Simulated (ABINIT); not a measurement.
The system is PIr2.

```
CELL_PARAMETERS angstrom
0.00000 2.76750 2.76750
2.76750 0.00000 2.76750
2.76750 2.76750 0.00000
ATOMIC_POSITIONS crystal
Ir 0.75000 0.75000 0.75000
Ir 0.25000 0.25000 0.25000
P 0.00000 0.00000 0.00000
```

- Program: ABINIT 10.8.3 (patched build)
- Task: single point
- Functional: PBE
- Potentials or basis: JTH PAW PBE v2.0
- Cutoff: 544 eV
- k mesh: 8 × 8 × 8
- Occupations: fermi-dirac, width 0.05 eV
- Spin: no spin polarisation

On this cell: pressure 8.3 GPa; largest force zero by symmetry; band gap on the k mesh none (metal or under the smearing width).

The same run follows on a disturbed copy (atoms moved at random, drawn with an rms of 0.05 Å):

```
Ir P
1.0
     0.00000    2.76750    2.76750
     2.76750    0.00000    2.76750
     2.76750    2.76750    0.00000
Ir P
2 1
Cartesian
  4.1731 4.1762 4.1443
  1.4149 1.3751 1.3553
  0.0099 0.0550 -0.0053
```

**Question.** What does the disturbed cell give?

**Answer.** The energy (extrapolated to zero smearing) moves by +8.8 meV/atom; pressure 8.7 GPa; largest force 0.810 eV/Å; band gap on the k mesh none (metal or under the smearing width).

Forces on the atoms (eV/Å):
```
Ir   0.033 -0.156 -0.191
Ir  -0.197  0.717  0.320
P    0.165 -0.561 -0.129
```

Stress tensor (GPa, compression positive):
```
8.56 0.10 0.38
0.10 8.73 0.00
0.38 0.00 8.66
```

Timing: of two timed runs behind this (PBE single point; inputs of 3 atoms), the shorter needed 37 s of wall time and the longer 5.4 min, on one thread of Arm Neoverse V1. Launch command: `abinit run.abi > log 2>&1`. The hosts were shared, so the times are rough.
